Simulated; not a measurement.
**VO2F — ⁵¹V NMR of the central transition**

Cell: a computed structure from the Materials Project (it need not be an observed phase), taken as it stands.

Space group Cc (No. 9); a = 9.1962, b = 5.1635, c = 13.0849 Å, β = 91.77°.

| site | Wyckoff | site symmetry | x | y | z |
| --- | --- | --- | --- | --- | --- |
| V1 | 4a | 1 | 0.4721 | 0.5418 | 0.5051 |
| V3 | 4a | 1 | 0.6439 | 0.9852 | 0.1700 |
| V4 | 4a | 1 | 0.3123 | 0.0402 | 0.3385 |
| O7 | 4a | 1 | 0.2925 | 0.2830 | 0.2486 |
| O8 | 4a | 1 | 0.3839 | 0.2735 | 0.9161 |
| O9 | 4a | 1 | 0.5552 | 0.1973 | 0.0826 |
| O11 | 4a | 1 | 0.8429 | 0.0597 | 0.0813 |
| O12 | 4a | 1 | 0.1740 | 0.0880 | 0.4127 |
| O13 | 4a | 1 | 0.5107 | 0.0828 | 0.7464 |
| F19 | 4a | 1 | 0.2185 | 0.7853 | 0.2489 |
| F20 | 4a | 1 | 0.6303 | 0.3047 | 0.5828 |
| F21 | 4a | 1 | 0.4635 | 0.2175 | 0.4172 |

One atom of each set is listed; the run and its k-mesh use a cell of 24 atoms with edges of 5.27, 5.27, 13.08 Å.

Method: Kohn–Sham DFT, r2SCAN, plane waves and PAW, scalar-relativistic, 500 eV cutoff, Γ-centred 5×5×2 k-points, Fermi–Dirac smearing 0.02 eV.

⁵¹V has I = 7/2 and Q = -52.00 mb (Pyykkö 2018); at 9.4 T its Larmor frequency is ν₀ = 105.4 MHz. Only the quadrupole interaction is simulated: positions count from each site's isotropic chemical shift, and J coupling is left out, as are shift anisotropy and dipolar coupling, which fast spinning averages.

Problem. Simulate the second-order pattern (fast magic-angle spinning, Gaussian broadening 0.2 kHz) of site V4 (3 O at 1.64–2.01 Å, 2 F at 1.93–1.95 Å; also 1 O at 2.31 Å).

Solution. The calculation gives C_Q = -9.68 MHz and η = 0.89, so ν_Q = 0.692 MHz and the centre of gravity lies at -27.2 ppm (-2.87 kHz).

| offset (kHz) | height |
| --- | --- |
| -6.736 | 0 |
| -6.428 | 4 |
| -6.120 | 13 |
| -5.812 | 18 |
| -5.504 | 19 |
| -5.196 | 21 |
| -4.888 | 22 |
| -4.580 | 24 |
| -4.272 | 26 |
| -3.965 | 30 |
| -3.657 | 47 |
| -3.349 | 94 |
| -3.041 | 100 |
| -2.733 | 81 |
| -2.425 | 59 |
| -2.117 | 49 |
| -1.809 | 43 |
| -1.501 | 38 |
| -1.194 | 35 |
| -0.886 | 32 |
| -0.578 | 30 |
| -0.270 | 28 |
| 0.038 | 10 |
| 0.346 | 0 |

At this cell the r2SCAN pressure is -10 GPa, so with r2SCAN the cell would shrink if it were relaxed. The entry's cell may itself be off. The largest force is 1.8 eV/Å, so the atoms aren't at the calculated equilibrium and relaxing them would move these values.

Time and hardware: the run behind this (24 atoms in its input) took 5 min of wall time on one thread of Arm Neoverse V1. Command: `dft run input.yaml --threads 1 --pin off --max-ram 2560MiB --backend cpu --events-out ev --progress --plain --runs-dir out`. The host was shared, and the program was a development build.
